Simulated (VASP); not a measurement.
A run of VASP 6.6.1 is set up as follows.

INCAR

```
SYSTEM = SnS2
ALGO = Normal
EDIFF = 1E-6
ENCUT = 500
GGA = PE
ISIF = 2
ISMEAR = 0
LASPH = .True.
LCHARG = .False.
LREAL = .False.
LWAVE = .False.
NBANDS = 20
NELM = 100
PREC = Accurate
SIGMA = 0.02
```

The input KPOINTS:

```
k-points
0
Gamma
  4 4 2
  0 0 0
```

The input POSCAR:

```
SnS2
1.0
    3.6390000000      0.0000000000      0.0000000000
   -1.8195000000      3.1514664444      0.0000000000
    0.0000000000      0.0000000000      5.8680000000
Sn S
1 2
Direct
    0.0000000000      0.0000000000      0.0000000000
    0.6666666667      0.3333333333      0.7500000000
    0.3333333333      0.6666666667      0.2500000000
```

Potentials or basis: VASP PAW PBE potentials, release 64 (Sn_d_GW, S_GW).

Launch:

```console
$ cat potpaw_PBE.64/Sn_d_GW/POTCAR potpaw_PBE.64/S_GW/POTCAR > POTCAR
$ mpirun -np 1 vasp_std > vasp.out
```

Q: What does it give for the band gap on the k mesh?

A: 1.50 eV, indirect (least direct gap 1.96 eV).

Q: Estimate the largest force.

A: 0.217 eV/Å.

Forces on the atoms (eV/Å):
```
Sn   0.000  0.000  0.000
S    0.000  0.000 -0.217
S    0.000  0.000  0.217
```

Caveat: the k mesh is coarse (spacing up to 0.54 Å⁻¹), so the values aren't converged; spin-orbit coupling is left out, which moves the levels of the heavy elements. A k mesh can miss the band edges.

Run time: the PBE single point behind this (3 atoms in its input) took 10 s of wall time on one MPI rank of Intel Xeon 6975P-C (Granite Rapids). The host was shared with other jobs.
